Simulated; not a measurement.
Input file:

```yaml
crystal:
  lattice:
    - [-3.1845128456, 3.1845128456, 3.1845128456]
    - [3.1845128456, -3.1845128456, 3.1845128456]
    - [3.1845128456, 3.1845128456, -3.1845128456]
  atoms:
    - { symbol: Ni, position: [0.0, 0.0, 0.0] }
    - { symbol: Hg, position: [0.0, 0.0, 0.5] }
    - { symbol: Hg, position: [0.5, 0.0, 0.0] }
    - { symbol: Hg, position: [0.5, 0.5, 0.5] }
    - { symbol: Hg, position: [0.0, 0.5, 0.0] }
basis:
  ecutwfc: 420
kpoints:
  mp_grid: { grid: [8, 8, 8] }
hamiltonian:
  xc: pbe
scf:
  occupations: { method: gaussian, width: 0.1 }
output:
  forces: true
  stress: true
  eigenvalues: true
```

It can be run as
```bash
dft run input.yaml --threads 1 --pin off --backend cpu --events-out ev --progress --plain --runs-dir out  # memory cap (--max-ram) not shown
```

These are results of an electronic-structure code, DFT PBE, scalar-relativistic, plane waves, PAW, not measurements.

Part of what the program printed, abridged:

```
Pseudopotentials: kind: paw
Pseudopotential: Ni, paw, valence charge 18, recommended cutoff 420 eV (normal)
Pseudopotential: Hg, paw, valence charge 20, recommended cutoff 420 eV (normal)
Functional definition: PBE
Crystal: 5 atoms, lattice volume = 129.178 Å³
Basis set: ecut = 420 eV, 2491 PW (Γ), exchange–correlation on 80×80×80 points (8 copies of the dense FFT grid, shifted against one another)
Bands: 59, of which v1, the nominal top of the filled ones, is band 49 counted from 1 (48 counted from 0)
Symmetry: 48 space group operations
Space group: Im-3m (ITA 229), of the structure as read, at distance tolerance 5.1e-5 Å
k-points: 29 of 512
Initial density: superposition of atomic densities (neutral atoms: chi_scale 0, normalization atom), corrected by the library's trained network
Initial wavefunctions: pseudopotential atomic-orbital guess
Functional: x = pbe(κ = 0.804, μ = 0.21951497), c = pbe(β = 0.06672455)
SCF iter   1: F=—  HF=-61093.373344 eV  |F-HF|=—  |Δ(HF+E_count)|=         —  Δρ=1.41e-2  dr2=2.48e-1  ethr=1.77e-3  ⟨swp⟩=6.5  Hψ=5893  notcnv=0  defer=14
SCF iter   2: F=—  HF=-61093.449861 eV  |F-HF|=—  |Δ(HF+E_count)|=   7.65e-2  Δρ=3.48e-2  dr2=1.12e0  ethr=2.53e-4  ⟨swp⟩=2.0  Hψ=3419  notcnv=0  defer=110  recentre
SCF iter   3: F=—  HF=-61093.360142 eV  |F-HF|=—  |Δ(HF+E_count)|=   8.97e-2  Δρ=9.74e-4  dr2=3.10e-3  ethr=2.53e-4  ⟨swp⟩=2.0  Hψ=2695  notcnv=0  defer=110
SCF iter   4: F=—  HF=-61093.359683 eV  |F-HF|=—  |Δ(HF+E_count)|=   4.59e-4  Δρ=6.28e-4  dr2=4.68e-4  ethr=3.16e-6  ⟨swp⟩=2.0  Hψ=2145  notcnv=0  defer=32
SCF iter   5: F=—  HF=-61093.359720 eV  |F-HF|=—  |Δ(HF+E_count)|=   3.70e-5  Δρ=5.38e-4  dr2=4.27e-4  ethr=4.77e-7  ⟨swp⟩=2.1  Hψ=2441  notcnv=0  defer=32
SCF iter   6: F=—  HF=-61093.359698 eV  |F-HF|=—  |Δ(HF+E_count)|=   2.22e-5  Δρ=2.49e-4  dr2=6.84e-5  ethr=4.36e-7  ⟨swp⟩=2.0  Hψ=1725  notcnv=0  defer=32
SCF iter   7: F=—  HF=-61093.359697 eV  |F-HF|=—  |Δ(HF+E_count)|=   7.65e-7  Δρ=6.11e-5  dr2=4.31e-6  ethr=6.98e-8  ⟨swp⟩=1.2  Hψ=1616  notcnv=0  defer=32
SCF iter   8: F=-61093.359697 eV  HF=-61093.359697 eV  |F-HF|=8.08e-8  |Δ(HF+E_count)|=   4.01e-8  Δρ=5.08e-6  dr2=3.94e-8  ethr=1.02e-10  ⟨swp⟩=8.3  Hψ=8667  notcnv=0
SCF 1 converged in 8 iterations: F = -61093.359697 eV  dr2 = 3.94e-8
SCF converged after 8 iterations
Free energy (F): -61093.359697 eV
Harris-Foulkes:  -61093.359697 eV  (|F-HF|=8.08e-8)
Internal energy: -61093.354640 eV  (E = F + TS)
E sigma→0 (E₀):  -61093.357169 eV
Entropy (-TS):   -0.005057 eV (-1.011 meV/atom)
Fermi energy:    11.702155 eV
--- Per-component energies (eV) ---
  E_band       = -2191.555525
  E_kinetic    = 2695.255370
  E_local      = -16521.308679  (includes V_loc(G=0)·N_el)
  E_nonlocal   = 931.411555
  E_hartree    = 7081.825174
  E_xc         = -963.899378
  E_vxc        = -1154.783447  (∫ρ·V_xc dr)
  E_paw        = -41414.608784  (= ΣΔE_a)
  E_vpaw       = -2305.788849  (= ΣTr[D̂ρ^β])
  E_aug_tail   = 0.004214  (compensation charges beyond the density's cutoff)
  E_ewald      = -12902.034113
  E_smearing   = -0.005057  (= −TS)
--- Forces (eV/Å), atoms counted from 1 ---
  atom   1  Ni     0.00000000     0.00000000     0.00000000
  atom   2  Hg     0.00000000     0.00000000     0.00000000
  atom   3  Hg     0.00000000     0.00000000     0.00000000
  atom   4  Hg     0.00000000     0.00000000     0.00000000
  atom   5  Hg     0.00000000     0.00000000     0.00000000
--- Stress (GPa, compression-positive) ---
       -3.730905       0.000000       0.000000
        0.000000      -3.730905       0.000000
        0.000000       0.000000      -3.730905
  P = ⅓ Tr σ = -3.7309 GPa (-37.309 kbar)
--- Band table (eV; the first three rows and the last of 29) ---
  k-point 0: bands = ["-103.1436", "-103.1427", "-103.1427", "-103.1427", "-91.0065", "-51.6002", "-51.6002", "-51.6002", "-51.5952", "-51.5952", "-51.5952", "-51.5762", "-51.5762", "-51.5762", "-51.5723", "-51.5723", "-51.5685", "-51.4126", "-51.4126", "-51.4126", "3.3115", "4.0200", "4.0200", "4.2759", "4.2759", "4.2829", "4.3418", "4.3418", "4.3418", "4.9741", "4.9741", "4.9741", "5.1683", "5.1683", "5.1683", "5.5116", "5.5116", "5.5116", "5.9838", "5.9838", "5.9838", "9.8444", "9.8444", "9.8444", "10.6385", "10.6385", "11.8248", "11.8248", "11.8248", "12.3107", "12.3107", "12.3107", "13.0668", "13.0668", "13.0668", "16.1237", "18.2996", "18.2996", "19.7898"]
  k-point 1: bands = ["-103.1436", "-103.1427", "-103.1427", "-103.1427", "-91.0065", "-51.5998", "-51.5989", "-51.5988", "-51.5948", "-51.5948", "-51.5943", "-51.5770", "-51.5767", "-51.5760", "-51.5732", "-51.5727", "-51.5691", "-51.4140", "-51.4133", "-51.4126", "3.4123", "4.0466", "4.0720", "4.3092", "4.3164", "4.3321", "4.3585", "4.3903", "4.3959", "4.9445", "4.9729", "4.9833", "5.1337", "5.1659", "5.1690", "5.4751", "5.4954", "5.4962", "5.8698", "5.9240", "5.9284", "9.5098", "9.6660", "9.7705", "10.6026", "10.6080", "10.9203", "11.1439", "11.9192", "11.9902", "12.5806", "13.1733", "13.3286", "13.7312", "13.8566", "16.5217", "18.5244", "18.6783", "19.1051"]
  k-point 2: bands = ["-103.1435", "-103.1428", "-103.1427", "-103.1427", "-91.0065", "-51.5991", "-51.5961", "-51.5950", "-51.5933", "-51.5930", "-51.5918", "-51.5792", "-51.5781", "-51.5757", "-51.5754", "-51.5743", "-51.5705", "-51.4173", "-51.4148", "-51.4127", "3.6699", "4.1206", "4.2252", "4.3031", "4.4051", "4.4358", "4.5282", "4.5509", "4.6022", "4.8592", "4.9630", "4.9961", "5.0354", "5.1750", "5.1825", "5.3765", "5.4496", "5.4525", "5.5757", "5.7581", "5.7684", "8.4425", "9.3078", "9.5820", "10.2752", "10.5550", "10.5749", "10.6093", "11.7612", "12.0252", "12.5929", "13.6159", "14.5600", "14.8468", "15.3118", "17.4909", "18.0329", "18.1845", "19.2241"]
  k-point 28: bands = ["-103.1432", "-103.1432", "-103.1432", "-103.1422", "-91.0065", "-51.5968", "-51.5968", "-51.5935", "-51.5926", "-51.5926", "-51.5926", "-51.5738", "-51.5738", "-51.5738", "-51.5712", "-51.5712", "-51.5712", "-51.4222", "-51.4222", "-51.4222", "4.1924", "4.1924", "4.1924", "4.2059", "4.2059", "4.2059", "4.4706", "4.4706", "4.4706", "5.0181", "5.0181", "5.0181", "5.0961", "5.0961", "5.0961", "5.5044", "5.5882", "5.5882", "6.0128", "6.0128", "8.1805", "8.1805", "8.1805", "8.1942", "9.5947", "9.5947", "10.0954", "10.0954", "10.0954", "11.3531", "11.3531", "14.2596", "16.0454", "16.0454", "16.0454", "19.2725", "20.3644", "20.3644", "20.3644"]
```

Self-consistency was reached.

Spin–orbit coupling is left out, which can shift energies with elements as heavy as these.

Time and hardware: the PBE single point behind this (5 atoms in its input) took 9.2 s of wall time on one thread (processor not recorded). The program was a development build.
